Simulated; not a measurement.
## Pressure against volume: ZnO

```xyz
2
Lattice="0.0000 2.3145 2.3145 2.3145 0.0000 2.3145 2.3145 2.3145 0.0000" Properties=species:S:1:pos:R:3 pbc="T T T"
Zn    0.0000    0.0000    0.0000
O     3.4717    3.4717    3.4717
```

The cell is COD entry 1537875, as deposited and not checked against the literature; nothing was relaxed. It is an old determination, and later ones may differ.

All numbers are computed: DFT, PBE, all-electron LAPW, scalar-relativistic; DFT, PBE, PAW with the program's default frozen-core files, scalar-relativistic.

For LAPW: a Γ-centred 10×10×10 k mesh, Fermi–Dirac smearing of 0.02 eV, basis error target 0.5 meV/atom, no spin polarisation. PAW takes a cutoff of 420 eV at this cell. The runs share mesh, smearing and spin set-up. Plane-wave (PAW) pressures include the program's estimate of the Pulay term.

The cell above is scaled evenly, with fractional coordinates and shape held.

```tsv
V/V(cell)	V (Å³/atom)	P, LAPW (GPa)	P, PAW (GPa)	gap on the k mesh, LAPW (eV)
0.9500	11.779	6.20	6.30	0.72
0.9750	12.089	2.37	2.45	0.68
1.0000	12.399	-0.98	-0.89	0.64
1.0250	12.709	-3.89	-3.81	0.61
1.0500	13.018	-6.43	-6.37	0.57
```

Q: What do Birch–Murnaghan fits to the pressures give?

A: LAPW: V0 = 12.30 Å³/atom, B0 = 129 GPa, B0′ = 4.5; PAW: V0 = 12.31 Å³/atom, B0 = 129 GPa, B0′ = 4.4.

PAW's V0 lies 0.07 % from the all-electron value and its B0 -0.1 %. Symmetry fixes shape and coordinates here, so this is the relaxed modulus.

Timing: 10 timed runs behind this (inputs of 2 atoms) took 1 to 10 s of wall time each (median 5.1 s), on one thread (processor not recorded). The program was a development build.
